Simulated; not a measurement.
Something may be wrong with this calculation of LaNi2P2.

The input input.yaml:

```yaml
crystal:
  lattice:
    - [-2.0035, 2.0035, 4.816]
    - [2.0035, -2.0035, 4.816]
    - [2.0035, 2.0035, -4.816]
  atoms:
    - { symbol: La, position: [0.0, 0.0, 0.0] }
    - { symbol: Ni, position: [0.25, 0.75, 0.5], spin: 1.0 }
    - { symbol: Ni, position: [0.75, 0.25, 0.5], spin: 1.0 }
    - { symbol: P, position: [0.624, 0.624, 0.0] }
    - { symbol: P, position: [0.376, 0.376, 0.0] }
hamiltonian:
  xc: pbe
  pseudopotentials: { kind: paw }
magnetization:
  spin_polarized: true
kpoints:
  mp_grid: { grid: [0, 9, 9] }
scf:
  occupations: { method: fermi_dirac, width: 0.05 }
  max_iter: 60
output:
  forces: true
  stress: true
  eigenvalues: true
relax:
  f_tol: 0.01
  max_steps: 40
  cell: { stress_tol: 0.05 }
```

Potentials or basis: built-in PAW.

Run with:

```bash
$ dft run input.yaml --threads 2 --pin off --max-ram 5632MiB --backend cpu --events-out ev --progress --plain --runs-dir out
```

Output:

```text
Error: invalid value for `kpoints.mp_grid.grid`: each dimension must be in 1..=255
```

What happened, and what is wrong with the input?

The program refused the input. The input holds a flaw that was put in on purpose: a mesh with a zero or a mesh and a spacing (kpoints.mp_grid.grid = [0, 9, 9]).

A sound run on the same cell differs in these lines of the main input:
```diff
@@ -18 +18 @@
-  mp_grid: { grid: [0, 9, 9] }
+  mp_grid: { grid: [9, 9, 9] }
@@ -21 +20,0 @@
-  max_iter: 60
```
